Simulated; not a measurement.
**Al: structure and electronic structure**

Aim: relax Al, then solve it with and without frozen cores. The runs shown use PAW, LAPW and crystal datasets. Its runs: relaxed (PAW); the reference run (LAPW, PAW and crystal datasets).

Computed with an electronic-structure code (DFT r²SCAN, with the methods named in each step, unless a step's input says otherwise).

### 1 The starting structure

The structure is cubic, space group Fm-3m (No. 225). The conventional cell has a = 4.050 Å, b = 4.050 Å, c = 4.050 Å, α = 90.00°, β = 90.00°, γ = 90.00°. Al (site symmetry m-3m) has 12 Al at 2.86 Å as nearest neighbours.

As a file:

```
Al
1.0
     0.00000    2.02479    2.02479
     2.02479    0.00000    2.02479
     2.02479    2.02479    0.00000
Al
1
Direct
  0.00000 0.00000 0.00000
```

### 2 Relaxed, PAW

The input, input.yaml:

```yaml
crystal:
  lattice:
    - [0.0, 2.02479, 2.02479]
    - [2.02479, 0.0, 2.02479]
    - [2.02479, 2.02479, 0.0]
  atoms:
    - { symbol: Al, position: [0.0, 0.0, 0.0] }
kpoints:
  mp_grid: { grid: [22, 22, 22] }
scf:
  occupations: { method: fermi_dirac, width: 0.05 }
hamiltonian:
  xc: r2scan
  pseudopotentials: { kind: paw }
output:
  forces: true
  stress: true
relax:
  f_tol: 0.003
  max_steps: 80
  cell: {}
```

On the command line:

```
$ dft run input.yaml --threads 1 --pin off --max-ram 3072MiB --backend cpu --events-out ev --progress --plain --runs-dir out
```

What it wrote:

```text
Engine: dft
Pseudopotentials: kind: paw
Pseudopotential: Al, paw, valence charge 3, recommended cutoff 500 eV (meta_gga)
Functional definition: r2SCAN
  parameter k0 = 0.174
  parameter k1 = 0.065
  parameter a1 = 4.9479
  exchange = r2scan_x(k0 = k0, k1 = k1, a1 = a1)
  correlation = r2scan_c
Crystal: 1 atoms, lattice volume = 16.602 Å³
Basis set: ecut = 500 eV, 411 PW (Γ), exchange–correlation on 96×96×96 points (64 copies of the dense FFT grid, shifted against one another)
Bands: 6, of which v1, the nominal top of the filled ones, is band 2 counted from 1 (1 counted from 0)
Symmetry: 48 space group operations
Space group: Fm-3m (ITA 225), of the structure as read, at distance tolerance 2.6e-5 Å
k-points: 328 of 10648
Non-local potential: Al, projectors of the file, l = 0: 2, l = 1: 2, l = 2: 1
PAW form: soft (Blöchl's): semilocal exchange-correlation on the pseudo side does not see the compensation charge
PAW frozen core: Al, regenerated for the run's functional (the file was generated under x = pbe(κ = 0.804, μ = 0.2195149727645171), c = pbe(β = 0.06672455060314922))
PAW one-centre angular grid: Al, 302 points (default); XC on 160 Gauss nodes
Initial density: superposition of atomic densities (neutral atoms: chi_scale 0, normalization atom), corrected by the library's trained network
Initial wavefunctions: pseudopotential atomic-orbital guess
Functional: x = r2scan, c = r2scan; τ floored in thin density (d = 2e-4 eV/Å³)
SCF iter   1: F=—  HF=-540.397873 eV  |F-HF|=—  |Δ(HF+E_count)|=         —  Δρ=3.44e-3  dr2=2.23e-3  dr2_τ=4.16e-3  ethr=1.77e-3  ⟨swp⟩=4.8  Hψ=17437  notcnv=0
preconditioner: auto → none  [metal: Δε(μ)=0.026 eV  Ē_g=14.045 eV  σ=0.050 eV  W_gap=0.13  n_scr=0 (ndim 8)  ℏωp=15.8 eV  f_vac=0.000  D(μ)=0.33/eV (n_scr^D=0)]
SCF iter   2: F=—  HF=-540.405695 eV  |F-HF|=—  |Δ(HF+E_count)|=   7.82e-3  Δρ=2.31e-3  dr2=1.00e-3  dr2_τ=2.61e-6  ethr=7.44e-5  ⟨swp⟩=2.0  Hψ=6438  notcnv=0  defer=127
SCF iter   3: F=—  HF=-540.405639 eV  |F-HF|=—  |Δ(HF+E_count)|=   5.62e-5  Δρ=1.02e-3  dr2=1.87e-4  dr2_τ=5.65e-7  ethr=3.33e-5  ⟨swp⟩=1.1  Hψ=1865  notcnv=0  defer=127
SCF iter   4: F=—  HF=-540.405631 eV  |F-HF|=—  |Δ(HF+E_count)|=   7.34e-6  Δρ=3.27e-4  dr2=1.82e-5  dr2_τ=2.47e-8  ethr=6.22e-6  ⟨swp⟩=1.0  Hψ=1841  notcnv=0  defer=127
SCF iter   5: F=—  HF=-540.405632 eV  |F-HF|=—  |Δ(HF+E_count)|=   3.14e-7  Δρ=5.95e-5  dr2=5.88e-7  dr2_τ=6.63e-10  ethr=6.06e-7  ⟨swp⟩=1.0  Hψ=1841  notcnv=0  defer=127
SCF iter   6: F=-540.405632 eV  HF=-540.405632 eV  |F-HF|=1.29e-9  |Δ(HF+E_count)|=   5.31e-8  Δρ=7.56e-6  dr2=9.71e-9  dr2_τ=1.31e-11  ethr=3.33e-9  ⟨swp⟩=3.5  Hψ=4054  notcnv=0
SCF 1 converged in 6 iterations: F = -540.405632 eV  dr2 = 9.71e-9
relax step   1: F+E_penalty+E_count = -540.40563156 eV  Δ(F+E_penalty+E_count) = +0.000e0 eV  max|allowed force component| = 0.000e0 eV/Å  Δτ_max = 0.0000 Å  P = -3.510 GPa  Ω = 16.602 Å³  (6 SCF iters, dr2 threshold 1.00e-7 eV, accepted)
Crystal: 1 atoms, lattice volume = 15.753 Å³
Initial density: handed on by an earlier stage of this run
Initial wavefunctions: those handed on with the density
iter 1 solved again at ethr=6.91e-6 eV; its pass at ethr=3.10e-3 eV (dr2=2.07e-4 eV) is discarded
SCF iter   1: F=—  HF=-540.413392 eV  |F-HF|=—  |Δ(HF+E_count)|=         —  Δρ=1.19e-3  dr2=2.15e-4  dr2_τ=2.17e-4  ethr=6.91e-6  ⟨swp⟩=1.5  Hψ=20252  notcnv=0
preconditioner: auto → none  [metal: Δε(μ)=0.052 eV  Ē_g=14.527 eV  σ=0.050 eV  W_gap=0.25  n_scr=0 (ndim 8)  ℏωp=16.2 eV  f_vac=0.000  D(μ)=0.32/eV (n_scr^D=0)]
SCF iter   2: F=—  HF=-540.413033 eV  |F-HF|=—  |Δ(HF+E_count)|=   3.59e-4  Δρ=7.35e-4  dr2=8.62e-5  dr2_τ=8.83e-7  ethr=6.91e-6  ⟨swp⟩=2.0  Hψ=3302  notcnv=0
SCF iter   3: F=—  HF=-540.412966 eV  |F-HF|=—  |Δ(HF+E_count)|=   6.68e-5  Δρ=1.33e-4  dr2=2.68e-6  dr2_τ=2.82e-8  ethr=2.87e-6  ⟨swp⟩=1.0  Hψ=1973  notcnv=0
SCF iter   4: F=—  HF=-540.412966 eV  |F-HF|=—  |Δ(HF+E_count)|=   1.64e-7  Δρ=4.84e-5  dr2=3.42e-7  dr2_τ=1.59e-9  ethr=8.94e-8  ⟨swp⟩=1.0  Hψ=1968  notcnv=0
SCF iter   5: F=-540.412966 eV  HF=-540.412966 eV  |F-HF|=2.46e-10  |Δ(HF+E_count)|=   2.66e-8  Δρ=3.10e-6  dr2=1.31e-9  dr2_τ=2.85e-12  ethr=3.33e-9  ⟨swp⟩=3.6  Hψ=4217  notcnv=0
SCF 2 converged in 5 iterations: F = -540.412966 eV  dr2 = 1.31e-9
relax step   2: F+E_penalty+E_count = -540.41296635 eV  Δ(F+E_penalty+E_count) = -7.335e-3 eV  max|allowed force component| = 0.000e0 eV/Å  Δτ_max = 0.0000 Å  P = +0.973 GPa  Ω = 15.753 Å³  energy of the carried Pulay correction = +1.775e-5 eV  (5 SCF iters, dr2 threshold 1.00e-7 eV, accepted)
Crystal: 1 atoms, lattice volume = 15.930 Å³
iter 1 solved again at ethr=3.19e-7 eV; its pass at ethr=3.10e-3 eV (dr2=9.57e-6 eV) is discarded
SCF iter   1: F=—  HF=-540.413458 eV  |F-HF|=—  |Δ(HF+E_count)|=         —  Δρ=2.60e-4  dr2=1.05e-5  dr2_τ=1.07e-5  ethr=3.19e-7  ⟨swp⟩=2.4  Hψ=19147  notcnv=0
preconditioner: auto → none  [metal: Δε(μ)=0.052 eV  Ē_g=14.436 eV  σ=0.050 eV  W_gap=0.24  n_scr=0 (ndim 8)  ℏωp=16.1 eV  f_vac=0.000  D(μ)=0.32/eV (n_scr^D=0)]
SCF iter   2: F=—  HF=-540.413455 eV  |F-HF|=—  |Δ(HF+E_count)|=   3.18e-6  Δρ=1.62e-4  dr2=4.20e-6  dr2_τ=4.16e-8  ethr=3.19e-7  ⟨swp⟩=2.0  Hψ=2459  notcnv=0
SCF iter   3: F=—  HF=-540.413452 eV  |F-HF|=—  |Δ(HF+E_count)|=   3.19e-6  Δρ=2.98e-5  dr2=1.29e-7  dr2_τ=1.82e-9  ethr=1.40e-7  ⟨swp⟩=1.1  Hψ=1986  notcnv=0
SCF iter   4: F=-540.413452 eV  HF=-540.413452 eV  |F-HF|=2.78e-9  |Δ(HF+E_count)|=   1.79e-8  Δρ=1.07e-5  dr2=1.57e-8  dr2_τ=9.77e-11  ethr=3.33e-9  ⟨swp⟩=3.2  Hψ=4024  notcnv=0
SCF 3 converged in 4 iterations: F = -540.413452 eV  dr2 = 1.57e-8
relax step   3: F+E_penalty+E_count = -540.41345202 eV  Δ(F+E_penalty+E_count) = -4.857e-4 eV  max|allowed force component| = 0.000e0 eV/Å  Δτ_max = 0.0000 Å  P = -0.074 GPa  Ω = 15.930 Å³  energy of the carried Pulay correction = +1.398e-5 eV  (4 SCF iters, dr2 threshold 1.00e-7 eV, accepted)
Crystal: 1 atoms, lattice volume = 15.917 Å³
iter 1 solved again at ethr=3.74e-9 eV; its pass at ethr=3.10e-3 eV (dr2=1.12e-7 eV) is discarded
SCF iter   1: F=—  HF=-540.413455 eV  |F-HF|=—  |Δ(HF+E_count)|=         —  Δρ=2.72e-5  dr2=1.20e-7  dr2_τ=5.38e-8  ethr=3.74e-9  ⟨swp⟩=2.0  Hψ=19112  notcnv=0
preconditioner: auto → none  [metal: Δε(μ)=0.053 eV  Ē_g=14.441 eV  σ=0.050 eV  W_gap=0.25  n_scr=0 (ndim 8)  ℏωp=16.1 eV  f_vac=0.000  D(μ)=0.32/eV (n_scr^D=0)]
SCF iter   2: F=—  HF=-540.413455 eV  |F-HF|=—  |Δ(HF+E_count)|=   6.34e-8  Δρ=1.62e-5  dr2=4.17e-8  dr2_τ=2.30e-10  ethr=3.74e-9  ⟨swp⟩=2.1  Hψ=2455  notcnv=0
SCF iter   3: F=-540.413455 eV  HF=-540.413455 eV  |F-HF|=4.25e-11  |Δ(HF+E_count)|=   1.95e-8  Δρ=2.65e-6  dr2=1.05e-9  dr2_τ=1.16e-11  ethr=4.61e-10  ⟨swp⟩=3.0  Hψ=5859  notcnv=0
SCF 4 converged in 3 iterations: F = -540.413455 eV  dr2 = 1.05e-9
relax step   4: F+E_penalty+E_count = -540.41345529 eV  Δ(F+E_penalty+E_count) = -3.276e-6 eV  max|allowed force component| = 0.000e0 eV/Å  Δτ_max = 0.0000 Å  P = -0.001 GPa  Ω = 15.917 Å³  energy of the carried Pulay correction = +1.425e-5 eV  (3 SCF iters, dr2 threshold 1.38e-8 eV, accepted)
Initial wavefunctions: pseudopotential atomic-orbital guess (no wavefunctions were taken with the density)
iter 1 solved again at ethr=3.95e-10 eV; its pass at ethr=3.10e-3 eV (dr2=1.19e-8 eV) is discarded
SCF iter   1: F=—  HF=-540.413438 eV  |F-HF|=—  |Δ(HF+E_count)|=         —  Δρ=8.03e-6  dr2=1.75e-9  dr2_τ=2.15e-9  ethr=3.95e-10  ⟨swp⟩=3.3  Hψ=23980  notcnv=0
SCF iter   2: F=—  HF=-540.413438 eV  |F-HF|=—  |Δ(HF+E_count)|=   1.18e-8  Δρ=4.08e-6  dr2=4.10e-10  dr2_τ=4.91e-11  ethr=5.85e-11  ⟨swp⟩=2.0  Hψ=2458  notcnv=0
SCF iter   3: F=-540.413438 eV  HF=-540.413438 eV  |F-HF|=9.55e-12  |Δ(HF+E_count)|=   3.38e-9  Δρ=1.70e-7  dr2=1.27e-12  dr2_τ=1.84e-13  ethr=1.00e-12  ⟨swp⟩=3.3  Hψ=6542  notcnv=0
SCF 5 converged in 3 iterations: F = -540.413438 eV  dr2 = 1.27e-12
relax step   5: F+E_penalty+E_count = -540.41343757 eV  Δ(F+E_penalty+E_count) = +1.772e-5 eV  max|allowed force component| = 0.000e0 eV/Å  Δτ_max = 0.0000 Å  P = +0.000 GPa  Ω = 15.917 Å³  stress off target by 9.62e-5 GPa  SCF on the basis re-selected at this cell (its energy is not comparable with the rows above)  (3 SCF iters)
basis re-selected at this cell: Δ(F+E_penalty+E_count) = +1.772e-5 eV, ΔP = +0.002 GPa vs the last step (what re-selecting the basis moved, of the pressure what is left beyond the Pulay correction that the steps carried, after the strain that the cell walked since its last selection, with what the two solves' SCF thresholds leave and, on support functions, any second-order correction that the steps lacked; it is no measure of the basis error at this ecutwfc). This SCF's stress stands 9.62e-5 GPa from its target on what of the cell is left free (relax.cell.stress_tol is 5.00e-2 GPa) and its largest allowed force component is 0.00e0 eV/Å (relax.f_tol is 3.00e-3 eV/Å): within both
SCF converged after 3 iterations
Free energy (F): -540.413438 eV
Harris-Foulkes:  -540.413438 eV  (|F-HF|=9.55e-12)
Internal energy: -540.410748 eV  (E = F + TS)
E sigma→0 (E₀):  -540.412093 eV
Entropy (-TS):   -0.002689 eV (-2.689 meV/atom)
Fermi energy:    8.348126 eV
--- Per-component energies (eV) ---
  E_band       = 10.602192
  E_kinetic    = 23.535191
  E_local      = 10.815757  (includes V_loc(G=0)·N_el)
  E_nonlocal   = 9.609996
  E_hartree    = 0.125598
  E_xc         = -36.917463
  E_vxc        = -31.422002  (∫ρ·V_xc dr)
  E_paw        = -473.118504  (= ΣΔE_a)
  E_vpaw       = -3.414492  (= ΣTr[D̂ρ^β])
  E_aug_tail   = -0.000001  (compensation charges beyond the density's cutoff)
  E_vtau       = 1.226546  (kinetic-family band-sum trace: ∫τ·v_τ [+ j·A + Jᵃ·Aᵃ] dr)
  E_ewald      = -74.401215
  E_core_change = -0.060108  (= ΣΔE_core)
  E_smearing   = -0.002689  (= −TS)
  E_closure    = 0.000000  (closes the sum)
  Σ components = -540.413438   (vs F -540.413438, Δ=0.00e0)
--- Forces (eV/Å), atoms counted from 1 ---
  atom   1  Al     0.00000000     0.00000000    -0.00000000
  max |Σ_I F_I| component: 1.77e-34 eV/Å
--- Stress (GPa, compression-positive) ---
        0.000096       0.000000       0.000000
        0.000000       0.000096       0.000000
        0.000000       0.000000       0.000096
  P = ⅓ Tr σ = 0.0001 GPa (0.001 kbar)
--- Relaxed structure (4 steps of the walk, 4 accepted, 1 SCFs on fresh bases) ---
  F+E_penalty+E_count = -540.41343757 eV   max|allowed force component| = 0.000e0 eV/Å   (the final SCF, on the basis selected at the relaxed cell)
  cell:  # Å, volume = 15.9174 Å³
    - [-1.4139654511685e-33, 1.9965517343955232, 1.9965517343955232]
    - [1.9965517343955232, -1.3255931683930193e-33, 1.9965517343955232]
    - [1.9965517343955232, 1.9965517343955232, 5.740255055808939e-34]
  atoms:
    - { symbol: Al, position: [0.0, 0.0, 0.0] }
```

It took 15 s on 1 thread of Arm Neoverse V2, shared host; peak memory 0.38 GiB.

Step by step:

```
step  energy from step 1 (eV/cell)  largest force component (eV/Å)  pressure (GPa)  volume (Å³)
   1                        0.0000                          0.0000           -3.51        16.60
   2                       -0.0073                          0.0000            0.97        15.75
   3                       -0.0078                          0.0000           -0.07        15.93
   4                       -0.0078                          0.0000            0.00        15.92
   5                       -0.0078                          0.0000            0.00        15.92
```

Step 1 is the start. Step 5 repeats the geometry before on a plane-wave basis chosen anew for that cell, so the energy can jump there without any move; the table keeps such jumps.

| input's cell | before | after | change |
| --- | --- | --- | --- |
| a (Å) | 2.863 | 2.824 | -1.4 % |
| b (Å) | 2.863 | 2.824 | -1.4 % |
| c (Å) | 2.863 | 2.824 | -1.4 % |
| volume (Å³/atom) | 16.60 | 15.92 | -4.1 % |

### 3 The relaxed cell, LAPW

The input, input.yaml:

```yaml
crystal:
  lattice:
    - [0.0, 1.9965517344, 1.9965517344]
    - [1.9965517344, 0.0, 1.9965517344]
    - [1.9965517344, 1.9965517344, 0.0]
  atoms:
    - { symbol: Al, position: [0.0, 0.0, 0.0] }
kpoints:
  mp_grid: { grid: [22, 22, 22] }
scf:
  occupations: { method: fermi_dirac, width: 0.05 }
hamiltonian:
  xc: r2scan
  pseudopotentials: { kind: all_electron, lapw: { basis_error: 0.0005 } }
output:
  forces: true
  stress: true
  eigenvalues: true
```

On the command line:

```
$ dft run input.yaml --threads 1 --pin off --max-ram 3072MiB --backend cpu --events-out ev --progress --plain --runs-dir out
```

What it wrote, cut to the lines that bear on the results:

```text
LAPW: plane waves up to 6.323 Å⁻¹, error target 5.0e-4 eV per atom; small_component_spin mean_spin; Al in spheres of 1.412 Å, 11 of its electrons in bands, Dirac shells []
[...]
Pseudopotentials: kind: all_electron
Pseudopotential: Al, LAPW, valence charge 11, Koelling and Harmon's equation, gaussian nucleus
[... 1 set-up line as earlier in the session ...]
[...]
Crystal: 1 atoms, lattice volume = 15.917 Å³
Basis set: ecut = 152.3089790242555 eV, 65 PW (Γ), exchange–correlation at level 3
Bands: 10, of which v1, the nominal top of the filled ones, is band 6 counted from 1 (5 counted from 0)
[... 1 set-up line as earlier in the session ...]
Space group: Fm-3m (ITA 225), of the structure as read, at distance tolerance 2.5e-5 Å
k-points: 328 of 10648
[...]
SCF iter   1: F=—  HF=-6610.500284 eV  |F-HF|=—  |Δ(HF+E_count)|=         —  Δρ=1.23e-2  dr2=1.29e-2  dr2_τ=1.26e-3  ethr=1.17e-4  ⟨swp⟩=3.3  Hψ=25301  notcnv=0
[...]
the basis was enlarged: its passes take 500.7 KiB over the memory plan, 1 of 1 planned eigensolver slots
SCF iter   5: F=-6610.553211 eV  HF=-6610.553211 eV  |F-HF|=1.19e-7  |Δ(HF+E_count)|=   7.61e-6  Δρ=7.28e-6  dr2=4.50e-9  dr2_τ=8.08e-9  ethr=4.33e-10  ⟨swp⟩=3.0  Hψ=9518  notcnv=0
[...]
SCF converged after 5 iterations
Free energy (F): -6610.553211 eV
[...]
E sigma→0 (E₀):  -6610.551869 eV
Entropy (-TS):   -0.002684 eV (-2.684 meV/atom)
Fermi energy:    10.287408 eV
[...]
--- Forces (eV/Å), atoms counted from 1 ---
  atom   1  Al    -0.00000000    -0.00000000     0.00000000
[...]
--- Stress (GPa, compression-positive) ---
        0.119023       0.000000      -0.000000
        0.000000       0.119023      -0.000000
       -0.000000      -0.000000       0.119023
  P = ⅓ Tr σ = 0.1190 GPa (1.190 kbar)
--- Band table (eV; the first three rows and the last of 328) ---
  k-point 0: bands = ["-96.7401", "-56.4137", "-56.4137", "-56.4137", "-1.8211", "23.8855", "23.8855", "23.8855", "26.0351", "26.0351"]
[...]
```

It took 7.9 s on 1 thread of Arm Neoverse V2, shared host; peak memory 0.31 GiB.

In short: pressure 0.12 GPa; no gap.

### 4 The relaxed cell, PAW

Edit input.yaml of step 3 so:

```diff
@@ -13,3 +13,3 @@
   xc: r2scan
-  pseudopotentials: { kind: all_electron, lapw: { basis_error: 0.0005 } }
+  pseudopotentials: { kind: paw }
 output:
```

On the command line:

```
$ dft run input.yaml --threads 1 --pin off --max-ram 3072MiB --backend cpu --events-out ev --progress --plain --runs-dir out
```

What it wrote, cut to the lines that bear on the results:

```text
[...]
[... 3 set-up lines as earlier in the session ...]
[...]
Crystal: 1 atoms, lattice volume = 15.917 Å³
Basis set: ecut = 500 eV, 411 PW (Γ), exchange–correlation on 96×96×96 points (64 copies of the dense FFT grid, shifted against one another)
Bands: 6, of which v1, the nominal top of the filled ones, is band 2 counted from 1 (1 counted from 0)
[... 2 set-up lines as earlier in the session ...]
k-points: 328 of 10648
[...]
SCF iter   1: F=—  HF=-540.405960 eV  |F-HF|=—  |Δ(HF+E_count)|=         —  Δρ=3.29e-3  dr2=1.90e-3  dr2_τ=4.94e-3  ethr=1.77e-3  ⟨swp⟩=4.8  Hψ=17440  notcnv=0
[...]
SCF iter   6: F=-540.413438 eV  HF=-540.413438 eV  |F-HF|=1.13e-9  |Δ(HF+E_count)|=   3.55e-8  Δρ=1.09e-5  dr2=1.92e-8  dr2_τ=2.56e-11  ethr=3.33e-9  ⟨swp⟩=4.4  Hψ=7981  notcnv=0
[...]
SCF converged after 6 iterations
Free energy (F): -540.413438 eV
[...]
E sigma→0 (E₀):  -540.412093 eV
Entropy (-TS):   -0.002689 eV (-2.689 meV/atom)
Fermi energy:    8.348118 eV
[...]
--- Forces (eV/Å), atoms counted from 1 ---
  atom   1  Al     0.00000000    -0.00000000     0.00000000
[...]
--- Stress (GPa, compression-positive) ---
       -0.000072      -0.000000      -0.000000
        0.000000      -0.000072      -0.000000
       -0.000000      -0.000000      -0.000072
  P = ⅓ Tr σ = -0.0001 GPa (-0.001 kbar)
--- Band table (eV; the first three rows and the last of 328) ---
  k-point 0: bands = ["-3.7422", "21.8379", "21.8379", "21.8379", "24.0933", "24.0933"]
[...]
```

Run time: 3.8 s. Hardware: 1 thread of Arm Neoverse V2, shared host; peak memory 0.36 GiB.

In short: pressure 0.00 GPa; no gap.

### 5 The relaxed cell, crystal datasets

Edit input.yaml of step 4 so:

```diff
@@ -13,3 +13,3 @@
   xc: r2scan
-  pseudopotentials: { kind: paw }
+  pseudopotentials: { kind: all_electron, datasets: crystal }
 output:
```

On the command line:

```
$ dft run input.yaml --threads 1 --pin off --max-ram 3072MiB --backend cpu --events-out ev --progress --plain --runs-dir out
```

What it wrote, cut to the lines that bear on the results:

```text
[...]
[... 1 set-up line as earlier in the session ...]
Pseudopotential: Al, paw, valence charge 3, recommended cutoff 140 eV (normal), Koelling and Harmon's equation, gaussian nucleus
[... 1 set-up line as earlier in the session ...]
[...]
Crystal: 1 atoms, lattice volume = 15.917 Å³
Basis set: ecut = 140 eV, 59 PW (Γ), exchange–correlation on 45×45×45 points (27 copies of the dense FFT grid, shifted against one another)
Bands: 6, of which v1, the nominal top of the filled ones, is band 2 counted from 1 (1 counted from 0)
[... 2 set-up lines as earlier in the session ...]
k-points: 328 of 10648
[...]
SCF iter   1: F=—  HF=-6610.493805 eV  |F-HF|=—  |Δ(HF+E_count)|=         —  Δρ=2.30e-2  dr2=7.87e-2  dr2_τ=2.22e-3  ethr=2.33e-3  ⟨swp⟩=2.6  Hψ=12055  notcnv=0
[...]
Past the cutoff: the bands carry plane waves up to 2.50 times it, of which those up to 1.5 times it add -0.000206 eV an atom, each by itself; the spheres take 0.000060 eV an atom off the energy for waves past 2.50 times it
Past the cutoffs: a stress includes 0.0003 GPa for waves and charges beyond them, in addition to the slope of what the spheres take
In the spheres:  the bands' charges fall short by 6.4e-7 e at most (sound up to 1e-3)
Fermi energy:    10.287396 eV
[...]
  The terms above E_closure are by the made datasets' own strengths, without shells solved beside the bands.
--- Forces (eV/Å), atoms counted from 1 ---
  atom   1  Al     0.00000000    -0.00000000    -0.00000000
[...]
--- Stress (GPa, compression-positive) ---
        0.111778       0.000000       0.000000
        0.000000       0.111778      -0.000000
        0.000000      -0.000000       0.111778
  P = ⅓ Tr σ = 0.1118 GPa (1.118 kbar)
--- Band table (eV; the first three rows and the last of 328) ---
  k-point 0: bands = ["-1.8211", "23.8844", "23.8844", "23.8844"]
[...]
```

Run time: 7 s. Hardware: 1 thread of Arm Neoverse V2, shared host; peak memory 0.29 GiB.

In short: pressure 0.11 GPa; no gap.

### 6 The series in one table

```
                           run  pressure (GPa)  SCF cycles, all passes   time
            Relaxed cell, LAPW            0.12                       5  7.9 s
             Relaxed cell, PAW            0.00                       6  3.8 s
Relaxed cell, crystal datasets            0.11                       5    7 s
```

### 7 Outcome

```
             quantity                  value
volume, relaxed (PAW)  15.917 Å³/atom, Fm-3m
           gap (LAPW)                   none
```

In words: Relaxing changes the volume by -4.1 %, to 15.92 Å³/atom. With 11 electrons in the bands of a cell, and no spin, a band must be partly filled: it is a metal at this level. In pressure, PAW differs from LAPW by -0.12 GPa.
